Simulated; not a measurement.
Geometry optimisation: input, command and trajectory.

```yaml
crystal:
  lattice:
    - [1.244791947, 0.7186809657, 4.0971436816]
    - [-1.244791947, 0.7186809657, 4.0971436816]
    - [0.0, -1.4373619314, 4.0971436816]
  atoms:
    - { symbol: Cu, position: [0.0, 0.0, 0.0] }
    - { symbol: Ni, position: [0.5, 0.5, 0.5] }
basis:
  ecutwfc: 420
kpoints:
  mp_grid: { grid: [21, 21, 21] }
hamiltonian:
  xc: pbe
scf:
  occupations: { method: gaussian, width: 0.1 }
output:
  forces: true
  stress: true
  eigenvalues: true
relax:
  adjacent_minimum: "off"
  f_tol: 0.008
  max_steps: 50
  cell: { stress_tol: 0.08, p_target: 3.0 }
```

```bash
dft run input.yaml --threads 1 --pin off --max-ram 1331MiB --backend cpu --events-out ev --progress --plain --runs-dir out
```

These are results of an electronic-structure code, DFT PBE, scalar-relativistic, plane waves, PAW, not measurements.

Of 4 frames 3 are shown, positions in Å and forces in eV/Å; the SCF threshold varies from step to step. Steps run on the plane waves of an earlier cell, with a Pulay correction in the pressure. The basis is chosen afresh for the last frame, the zero of the energies, and at times for earlier ones too; energy and pressure step there, also at an unchanged geometry. The relaxation lowers the enthalpy F + PV at the target pressure, so the free energy itself can rise.

```xyz
2
Lattice="1.2448 0.7187 4.0971 -1.2448 0.7187 4.0971 0.0000 -1.4374 4.0971" Properties=species:S:1:pos:R:3:forces:R:3 pbc="T T T" step=1 free_energy_over_end_meV_per_atom=3.28 pressure_GPa=5.24
Cu    0.0000    0.0000    0.0000    0.0000    0.0000    0.0000
Ni    0.0000    0.0000    6.1457    0.0000    0.0000    0.0000
2
Lattice="1.2473 0.7201 4.1049 -1.2473 0.7201 4.1049 0.0000 -1.4402 4.1049" Properties=species:S:1:pos:R:3:forces:R:3 pbc="T T T" step=2 free_energy_over_end_meV_per_atom=1.45 pressure_GPa=4.10
Cu    0.0000    0.0000    0.0000    0.0000    0.0000    0.0000
Ni    0.0000    0.0000    6.1573    0.0000    0.0000    0.0000
2
Lattice="1.2497 0.7215 4.1121 -1.2497 0.7215 4.1121 0.0000 -1.4431 4.1121" Properties=species:S:1:pos:R:3:forces:R:3 pbc="T T T" step=4 free_energy_over_end_meV_per_atom=0.00 pressure_GPa=3.01
Cu    0.0000    0.0000    0.0000    0.0000    0.0000    0.0000
Ni    0.0000    0.0000    6.1682    0.0000    0.0000    0.0000
```

Spin polarisation was left out, and a magnetic state may lie lower.

The run behind this (2 atoms in its input) took 2.2 min of wall time on one thread (processor not recorded). The program was a development build.
